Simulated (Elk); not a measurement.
Moving the volume of the cell in Pd

```
Pd
1.0
     2.78367    0.00000    0.00000
    -1.39183    2.41072    0.00000
     0.00000    0.00000    4.62889
Pd
2
Direct
  0.33333 0.66667 0.25000
  0.66667 0.33333 0.75000
```

This isn't the form of Pd at room conditions, which is fcc.

Kept alike: task band structure; functional PBEsol; k mesh 11 × 11 × 6; occupations fermi-dirac, width 0.05 eV; no spin polarisation. Program: Elk, all-electron APW+lo. The mesh is that of the run's cell of 2 atoms. No spin-orbit coupling.

| volume of cell, f (times the cell shown) | free energy over the lowest row (meV/atom) |
| --- | --- |
| 0.85 | 107.93 |
| 0.9 | 17.73 |
| 0.95 | 0.00 |
| 1 | 33.12 |
| 1.05 | 101.01 |
| 1.1 | 192.95 |

The cell shown is the unstrained one; x, y and z are its Cartesian axes; atoms keep their fractions. For a metal such a mesh leaves the last digits unconverged.

Task: What does the volume of the cell change here?

Result: The free energy is lowest at 0.95, and 192.95 meV an atom higher at 1.1.

Timing: 6 timed runs behind this (PBEsol band structure; inputs of 2 atoms) took 33 to 42 s of wall time each (median 39 s), on 2 threads of Arm Neoverse V2. Launch command: `OMP_NUM_THREADS=2 elk`. The hosts were shared with other jobs, which can slow a run.
